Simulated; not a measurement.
Crystal: TiSeS.

```
Se Ti S
1.0
     3.48827    0.00000    0.00000
    -1.74413    3.02093    0.00000
     0.00000    0.00000    6.18189
Se Ti S
1 1 1
Direct
  0.66667 0.33333 0.24321
  0.33333 0.66667 0.98598
  0.00000 0.00000 0.77081
```

The cell comes from a database or a generator and needn't be the stable form of this composition.

| Property | Result |
| --- | --- |
| Program | unnamed code |
| Task | relaxation of cell and atoms |
| Functional | PBEsol |
| Potentials or basis | built-in PAW |
| Cutoff | 420 eV (not typed: the program's choice for these potentials) |
| k mesh | 9 × 9 × 5 |
| Occupations | fermi-dirac, width 0.05 eV |
| Spin | no spin polarisation |

At the start: volume 21.71 Å³/atom.

Q: How do energy, volume and symmetry change on relaxing?

A: It ends after 7 steps and the volume is 19.71 Å³/atom (-9.2 %); space group P3m1 (No. 156, to 0.05 Å).

The path:
| step | energy change (eV) | largest force (eV/Å) | volume (Å³) |
| --- | --- | --- | --- |
| 1 | 0.0000 | 0.1532 | 65.14 |
| 2 | -0.0238 | 0.2569 | 59.13 |
| 3 | -0.0420 | 0.1023 | 60.24 |
| 4 | -0.0449 | 0.0404 | 59.62 |
| 5 | -0.0454 | 0.0090 | 59.00 |
| 6 | -0.0454 | 0.0005 | 59.14 |
| 7 | -0.0449 | 0.0005 | 59.14 |

Final structure:
```yaml
crystal:
  lattice:
    - [3.40909, 0.00000, 0.00000]
    - [-1.70455, 2.95236, 0.00000]
    - [0.00000, 0.00000, 5.87556]
  atoms:
    - { symbol: Se, position: [0.66667, 0.33333, 0.26038] }
    - { symbol: Ti, position: [0.33333, 0.66667, 0.98493] }
    - { symbol: S, position: [0.00000, 0.00000, 0.75469] }
```

Caveat: the plane-wave basis is chosen anew once the cell has moved, so the energies of steps on either side of that aren't comparable; this functional lacks dispersion, which binds the layers, so the pressure and a relaxed spacing across them are unreliable; the PAW data sets come from PBE, with cores solved anew for the run's functional, which leaves a small shift of forces and pressure.

Cost: the PBEsol cell relaxation behind this (3 atoms in its input) took 27 s of wall time on 2 threads of Arm Neoverse V2, with a peak memory of 0.42 GiB. Command: `dft run input.yaml --threads 2 --pin off --max-ram 5632MiB --backend cpu --events-out ev --progress --plain --runs-dir out`. The host was shared, and the program was a development build.
